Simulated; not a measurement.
All-electron card of CsAu

```yaml
crystal:
  lattice:
    - [4.28285, 0.00000, 0.00000]
    - [0.00000, 4.28285, 0.00000]
    - [0.00000, 0.00000, 4.28285]
  atoms:
    - { symbol: Cs, position: [0.00000, 0.00000, 0.00000] }
    - { symbol: Au, position: [0.50000, 0.50000, 0.50000] }
```

Atoms are numbered in the order listed.

Structure from Materials Project entry mp-2667 (possibly hypothetical), not relaxed further.

Spin–orbit coupling is left out, though it moves levels of the heavy atoms by tenths of an eV or more.

All numbers are computed: DFT, LDA, all-electron LAPW, scalar-relativistic; DFT, LDA, PAW with the program's default frozen-core files, scalar-relativistic.

For LAPW: a Γ-centred 7×7×7 k mesh, Fermi–Dirac smearing of 0.02 eV, basis error target 1 meV/atom, no spin polarisation. PAW takes a cutoff of 420 eV at this cell (files made with PBE, cores remade for this functional). The runs share mesh, smearing and spin set-up. Values come from LAPW unless marked.

```json
{"Smallest direct gap on the path": "1.61 eV", "Band gap": "0.91 eV, indirect from R (0.5, 0.5, 0.5) to X (0, 0.5, 0)", "Volume per atom": "39.28 Å³"}
```

(1) Predict this quantity. Löwdin charges (with 0.09 e of the cell spilling out of the atomic basis, so their sizes and signs hang on that basis).

(2) Bader charges (from the PAW run): what does the calculation give?

(3) Give the computed value. Pressure at this cell.

Answers

(1) Cs1 0.68, Au2 -0.58 e.

(2) Cs1 +0.74, Au2 -0.74 e.

(3) -2.31 GPa.

Two timed runs behind this (inputs of 2 atoms) took 13 s of wall time each, on one thread (processor not recorded). The program was a development build.
